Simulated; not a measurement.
**SiO₂: a faulty run and its cure**

The input below was meant for crystalline SiO₂, with PBE, plane waves and PAW.

```yaml
crystal:
  lattice:
    - [5.0605222284, 0.0, 0.0]
    - [-2.5302611142, 4.3825408062, 0.0]
    - [0.0, 0.0, 5.54135331]
  atoms:
    - { symbol: Si, position: [0.0, 0.5, 0.3333333333] }
    - { symbol: Si, position: [0.5, 0.5, 0.6666666667] }
    - { symbol: Si, position: [0.5, 0.0, 0.0] }
    - { symbol: O, position: [0.58278926, 0.79139463, 0.8333333333] }
    - { symbol: O, position: [0.79139463, 0.58278926, 0.5] }
    - { symbol: O, position: [0.79139463, 0.20860537, 0.1666666667] }
    - { symbol: O, position: [0.41721074, 0.20860537, 0.8333333333] }
    - { symbol: O, position: [0.20860537, 0.41721074, 0.5] }
    - { symbol: O, position: [0.20860537, 0.79139463, 0.1666666667] }
basis:
  ecutwfc: 420
kpoints:
  mp_grid: { grid: [6, 6, 4] }
hamiltonian:
  xc: pbe
scf:
  occupations: { method: gaussian, width: 0.02 }
  max_iter: 2
  convergence: { accept_max_iter: true }
  initial_density: { chi_scale: 0, normalization: atom }
output:
  forces: true
  stress: true
  eigenvalues: true
```

Command:

```bash
dft run input.yaml --threads 2 --pin off --max-ram 5120MiB --backend cpu --events-out ev --progress --plain --runs-dir out
```

From the log (HF is the Harris–Foulkes energy, dr2 the density residual in eV):

```text
Warning: output.stress: scf.convergence.accept_max_iter lets an SCF close with its threshold on dr2 unmet. What such a close leaves in the stress no threshold then bounds, and a free energy that looks settled does not show it. To mend it, remove scf.convergence.accept_max_iter
Pseudopotential: Si, paw, valence charge 4, recommended cutoff 420 eV (normal)
Pseudopotential: O, paw, valence charge 6, recommended cutoff 420 eV (normal)
Crystal: 9 atoms, lattice volume = 122.896 Å³
Basis set: ecut = 420 eV, 2449 PW (Γ), exchange–correlation on 72×72×80 points (8 copies of the dense FFT grid, shifted against one another)
Bands: 33, of which v1, the nominal top of the filled ones, is band 24 counted from 1 (23 counted from 0)
Symmetry: 12 space group operations
Space group: P6422 (ITA 181), of the structure as read, at distance tolerance 5.0e-5 Å
k-points: 21 of 144 (time reversal used)
Initial density: superposition of atomic densities
SCF iter   1: HF=-5331.824306 eV  Δρ=1.67e-1  dr2=3.09e1
SCF iter   2: F=-5322.076341 eV  HF=-5322.248130 eV  Δρ=5.14e-2  dr2=1.24e0
stopped at the declared iteration budget: scf.max_iter = 2 spent with dr2 = 1.2e0 eV against the standard gate 1.0e-7 eV (scf.convergence.accept_max_iter; the run is reported unconverged — every observable carries the unconverged density's error)
SCF 1 stopped at its iteration budget after 2 iterations (unconverged): F = -5322.076341 eV  dr2 = 1.24e0
SCF stopped at the declared iteration budget after 2 iterations (unconverged)
Free energy (F): -5322.076341 eV
E sigma→0 (E₀):  -5322.076341 eV
Fermi energy:    4.354914 eV
--- Forces (eV/Å), atoms counted from 1 ---
  atom   1  Si    -0.00000000    -0.00000000     0.00000000
  atom   2  Si     0.00000000    -0.00000000     0.00000000
  atom   3  Si     0.00000000     0.00000000     0.00000000
  atom   4  O      0.18163589     0.10486753    -0.00000000
  atom   5  O      0.00000000     0.20973506     0.00000000
  atom   6  O      0.18163589    -0.10486753     0.00000000
  atom   7  O     -0.18163589    -0.10486753     0.00000000
  atom   8  O      0.00000000    -0.20973506     0.00000000
  atom   9  O     -0.18163589     0.10486753     0.00000000
--- Stress (GPa, compression-positive) ---
        4.105124       0.000000       0.000000
        0.000000       4.105124       0.000000
        0.000000       0.000000       4.042258
  P = ⅓ Tr σ = 4.0842 GPa (40.842 kbar)
```

Task: Why did this happen?

Result: The fault is an unconverged density accepted at the iteration limit. The numbers come from a density that isn't self-consistent. The cure is a higher limit and no acceptance.

The change to the input (which also takes the starting density of the reference run):

```diff
 scf:
-  max_iter: 2
-  convergence: { accept_max_iter: true }
-  initial_density: { chi_scale: 0, normalization: atom }
```

The mended run converges, with a pressure of 4.98 GPa, a largest force of 0.248 eV/Å, a gap on the mesh of 5.72 eV.

Time of the mended run: 2.2 s on 2 threads of Intel(R) Xeon(R) 6975P-C (Granite Rapids), with other jobs on the host, peak memory 0.41 GiB.

This form isn't the usual stable structure of the compound.